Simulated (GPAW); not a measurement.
The system is BaTiO3.

```
Ba Ti O
1.0
     3.99980    0.00000    0.00000
     0.00000    3.99980    0.00000
     0.00000    0.00000    4.01800
Ba Ti O
1 1 3
Direct
  0.00000 0.00000 0.00000
  0.50000 0.50000 0.49000
  0.00000 0.50000 0.51700
  0.50000 0.00000 0.51700
  0.50000 0.50000 0.01900
```

```yaml
Program: GPAW 26.7.0
Task: relaxation of cell and atoms
Functional: SCAN
Dispersion: D3(BJ)
Potentials_or_basis: GPAW PAW data sets (gpaw-data 1.2.1)
Cutoff: 800 eV
Basis: pw
k_mesh: 4 × 4 × 4
Occupations: fermi-dirac, width 0.05 eV
Spin: no spin polarisation
```

At the start: pressure -0.9 GPa; volume 12.86 Å³/atom.

Problem. How do energy, volume and symmetry change on relaxing?

Solution. Over 13 steps the energy falls by 4.1 meV/atom and the volume is 12.93 Å³/atom (+0.6 %); space group P4mm (No. 99, to 0.05 Å).

Step by step:
| step | energy change (eV) | largest force (eV/Å) | pressure (GPa) | volume (Å³) |
| --- | --- | --- | --- | --- |
| 1 | 0.0000 | 0.3179 | -0.90 | 64.28 |
| 2 | -0.0021 | 0.2297 | -0.68 | 64.24 |
| 3 | -0.0067 | 0.0676 | 0.24 | 64.09 |
| 4 | -0.0075 | 0.0712 | 0.62 | 64.05 |
| 5 | -0.0086 | 0.1006 | 0.83 | 64.06 |
| 6 | -0.0111 | 0.3776 | 1.59 | 64.18 |
| 7 | -0.0144 | 0.1589 | 0.88 | 64.22 |
| 8 | -0.0173 | 0.0904 | 0.56 | 64.36 |
| 9 | -0.0193 | 0.0926 | 0.15 | 64.59 |
| 10 | -0.0196 | 0.0717 | 0.07 | 64.60 |
| 11 | -0.0201 | 0.0574 | -0.04 | 64.63 |
| 12 | -0.0203 | 0.0505 | -0.03 | 64.64 |
| 13 | -0.0204 | 0.0393 | -0.01 | 64.67 |

Final structure:
```
Ba Ti O
1.0
     3.97488    0.00000    0.00000
     0.00000    3.97488    0.00000
     0.00000    0.00000    4.09297
Ba Ti O
1 1 3
Cartesian
  0.0000 0.0000 0.0041
  1.9874 1.9874 1.9748
  0.0000 1.9874 2.1249
  1.9874 0.0000 2.1249
  1.9874 1.9874 0.1446
```

Caveat: the k mesh is coarse; the forces don't sum to zero, a sign of grid noise; the real-space grid changes only in steps as the cell moves; the PAW data sets were made with another functional, which shifts forces and pressure a little.

Cost: the SCAN+D3(BJ) cell relaxation behind this (5 atoms in its input) needed 30 min of wall time on one thread of Arm Neoverse V2. The host was shared with other jobs.
